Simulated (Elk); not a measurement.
## Doping TaRu through the nuclear charge of Ru

The nuclei carry fractional charges, and the cell as many electrons: an alchemical model of alloying.

The cell is held:

```
cell (Å)
  3.0530 0.0000 0.0000
  0.0000 3.0530 0.0000
  0.0000 0.0000 3.3890
atom  nuclear charge  fractional position
  1  73.00  0.5000 0.5000 0.5000
  2  44.00  0.0000 0.0000 0.0000
```

The cell is entry 1523017 of the Crystallography Open Database, unrelaxed.

Level of theory: DFT with LDA, scalar-relativistic, in Elk 11.2.3 (with local patches); a Γ-centred 10×10×9 k mesh, Fermi–Dirac smearing of 0.054 eV, R·Kmax = 7.5, lmax = 8, sphere radii Ta 2.55, Ru 2.37 bohr, no spin polarisation. all-electron APW+lo with Dirac cores.

Spin–orbit coupling is left out of the bands (the Dirac cores keep it), which matters for the heavy atoms. Elk's basis wasn't converged run by run.

Atom 2 changes charge, and the electrons follow. A fractional atom takes the basis of the next heavier element. The Ta 4d5/2 level counts as depth below the Fermi level (valence top where gapped). N(EF) comes from the interpolated density of states, gaps from the mesh and a band path.

```json
{"charges": "43.70 (Tc–Ru)", "gap (eV)": "0.00", "N(EF), interpolated DOS (states/eV/atom)": "0.93", "sphere electrons − Z, atom 2": "-1.709", "interstitial electrons": "3.678", "Ta 4d5/2 (eV)": "212.27"}
{"charges": "44.00 (Ru)", "gap (eV)": "0.00", "N(EF), interpolated DOS (states/eV/atom)": "1.08", "sphere electrons − Z, atom 2": "-1.652", "interstitial electrons": "3.640", "Ta 4d5/2 (eV)": "212.33"}
{"charges": "44.10 (Ru–Rh)", "gap (eV)": "0.00", "N(EF), interpolated DOS (states/eV/atom)": "1.10", "sphere electrons − Z, atom 2": "-1.635", "interstitial electrons": "3.627", "Ta 4d5/2 (eV)": "212.34"}
{"charges": "44.20 (Ru–Rh)", "gap (eV)": "0.00", "N(EF), interpolated DOS (states/eV/atom)": "1.14", "sphere electrons − Z, atom 2": "-1.616", "interstitial electrons": "3.614", "Ta 4d5/2 (eV)": "212.35"}
{"charges": "44.30 (Ru–Rh)", "gap (eV)": "0.00", "N(EF), interpolated DOS (states/eV/atom)": "1.18", "sphere electrons − Z, atom 2": "?", "interstitial electrons": "3.600", "Ta 4d5/2 (eV)": "212.35"}
{"charges": "host + 0.30 e on a uniform background", "gap (eV)": "0.00", "N(EF), interpolated DOS (states/eV/atom)": "1.14", "sphere electrons − Z, atom 2": "-1.567", "interstitial electrons": "3.734", "Ta 4d5/2 (eV)": "212.34"}
```

(1) Give the missing entry: row "44.30 (Ru–Rh)", column "sphere electrons − Z, atom 2".

(2) Test the rigid-band picture on the row 44.10 (Ru–Rh).

## Answers

(1) -1.597.

(2) It adds 0.10 electrons a cell. With a mean N(EF) of 2.18 states/eV a cell, rigid bands would move the Fermi level by +0.05 eV. The Ta 4d5/2 level deepens by +0.01 eV. The two needn't agree, since the added charge also shifts the potential at the watched atom.

Timing: 6 timed runs behind this (inputs of 2 atoms) took 62 to 73 s of wall time each (median 70 s), on one thread of Arm Neoverse N1. Launch command: `OMP_NUM_THREADS=1 elk`. The machines were shared with other jobs.
